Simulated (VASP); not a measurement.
## AlP: single point with PBE0

AlP:

```xyz
2
Lattice="0.0000 2.7255 2.7255 2.7255 0.0000 2.7255 2.7255 2.7255 0.0000" Properties=species:S:1:pos:R:3 pbc="T T T"
P     4.0882    4.0882    4.0882
Al    0.0000    0.0000    0.0000
```

```yaml
Program: VASP 6.6.1
Task: single point
Functional: PBE0
Potentials_or_basis: VASP PAW PBE potentials, release 64 (P, Al)
Cutoff: 650 eV
k_mesh: 7 × 7 × 7
Occupations: gaussian, width 0.01 eV
Spin: no spin polarisation
```

```json
{"Pressure": "0.9 GPa", "Band gap on the k mesh": "3.08 eV, indirect (least direct gap 4.96 eV)"}
```

Levels at points of the mesh, in eV from the valence-band top:
```tsv
k point	band 1	band 2	band 3	band 4	band 5	band 6	band 7	band 8
(0.00, 0.00, 0.00)	-12.88	0.00	0.00	0.00	4.96	6.22	6.22	6.22
```

It took 46 min on 1 thread of Intel(R) Xeon(R) Platinum 8488C (Sapphire Rapids), on a shared host, peak memory 0.21 GiB.

The gap isn't set beside the measured one, since this odd mesh misses points on the zone boundary.

Caveat: the PAW data sets were made with another functional, which shifts forces and pressure a little; an odd mesh through Γ misses points on the zone boundary, where band edges often lie.
